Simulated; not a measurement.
All numbers below come from DFT PBE, scalar-relativistic, plane waves, PAW. Cutoff 420 eV, Γ-centred meshes of about 0.25 Å⁻¹ or finer for metals and 0.3 Å⁻¹ for insulators (2π included), Gaussian smearing. No spin polarisation.

Relaxed structures of TiB2, with energies over the first row. Coordination counts B atoms around Ti (those within 1.25 times the shortest such distance or 1.15 times the sum of covalent radii; a plus sign parts nearer from farther groups).

```
#               form        sites  V (Å³/atom)  coordination  ΔE (meV/atom)
1  AlB2 type, P6/mmm  Ti 1a; B 2d          8.6         Ti 12              0
2               R-3m  Ti 3a; B 6c         10.1          Ti 8            789
```

A further structure, relaxed alike:

Space group P4/nmm:1 (No. 129). a = 3.105 Å, b = 3.105 Å, c = 5.403 Å, α = 90.00°, β = 90.00°, γ = 90.00°
| atom | site | symmetry | x | y | z |
| --- | --- | --- | --- | --- | --- |
| Ti | 2c | 4mm | 0.0000 | 0.5000 | 0.6629 |
| B | 2a | -4m2 | 0.0000 | 0.0000 | 0.0000 |
| B | 2c | 4mm | 0.0000 | 0.5000 | 0.1955 |

Question: Place it among the others.

Answer: It falls between rows 1 and 2, 684 meV/atom above row 1, with space group P4/nmm (No. 129) and 8.7 Å³/atom; it is of the Cu2Sb type. Counting B atoms around Ti, this cell has Ti 9+1 and row 1 has Ti 12. This cell and row 1 both hold B–B nets. Ti has 9 B at 2.32–2.53 Å, 4 Ti at 2.81 Å and 1 B at 2.88 Å; B on a site of symmetry -4m2 is surrounded by 4 B at 1.88 Å, 4 B at 2.20 Å and 4 Ti at 2.39 Å; around B on a site of symmetry 4mm lie 4 B at 1.88 Å, 4 Ti at 2.32 Å and 1 Ti at 2.53 Å.

Trial moments fell under 0.15 μB along the way in P6/mmm, P4/nmm and R-3m; another start might hold them. With atoms moved at random, row 1 came back. Row 2 and the further cell had no clear such test and can be saddle points. Row 1 has the structure into which a cell as deposited in COD relaxes.

Wall times, where recorded: PBE single point (3 runs, 3 to 6 atoms), 3.3 to 10 s each on one thread; PBE cell relaxation (5 runs, 3 to 6 atoms), 13 to 34 s each on one thread; PBE phonon run, 2.1 min on 3 threads. They ran on Arm Neoverse V1. Launch command of the longest: `dft run input.yaml --threads 3 --pin off --max-ram 7680MiB --backend cpu --events-out ev --progress --plain --runs-dir out`. This isn't a like-for-like benchmark. The hosts were shared with other jobs. The program was a development build.
